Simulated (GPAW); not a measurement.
The system is LuP.

```
Lu P
1.0
     0.00000    2.76186    2.76186
     2.76186    0.00000    2.76186
     2.76186    2.76186    0.00000
Lu P
1 1
Direct
  0.00000 0.00000 0.00000
  0.50000 0.50000 0.50000
```

The cell comes from a database or a generator and needn't be the stable form of this composition.

```yaml
Program: GPAW 26.7.0
Task: single point
Functional: PBE
Potentials_or_basis: GPAW PAW data sets (gpaw-data 1.2.1)
Cutoff: 800 eV
Basis: pw
k_mesh: 8 × 8 × 8
Occupations: fermi-dirac, width 0.05 eV
Spin: no spin polarisation
```

On this cell: pressure 0.2 GPa; largest force zero by symmetry; band gap on the k mesh none (metal or under the smearing width).

The same run follows on a disturbed copy (atoms moved at random, drawn with an rms of 0.05 Å):

```
Lu P
1.0
     0.00000    2.76186    2.76186
     2.76186    0.00000    2.76186
     2.76186    2.76186    0.00000
Lu P
1 1
Direct
  0.98009 0.00354 0.01725
  0.48992 0.50097 0.49675
```

**Question.** What does the disturbed cell give?

**Answer.** The energy (extrapolated to zero smearing) moves by +7.8 meV/atom; pressure 0.4 GPa; largest force 0.424 eV/Å; band gap on the k mesh none (metal or under the smearing width).

Forces on the atoms (eV/Å):
```
Lu  -0.371 -0.169  0.115
P    0.371  0.169 -0.115
```

Stress tensor (GPa, compression positive):
```
 0.72 -0.08  0.05
-0.08  0.31  0.02
 0.05  0.02  0.25
```

Caveats: one-centre terms of the f shell are cut off.

Run times: of two timed runs behind this (PBE single point; inputs of 2 atoms), the shorter needed 43 s of wall time and the longer 8.5 min, on one thread of Intel Xeon Platinum 8259CL (Skylake/Cascade Lake) or Intel Xeon Platinum 8488C (Sapphire Rapids). The hosts were shared, so the times are rough.
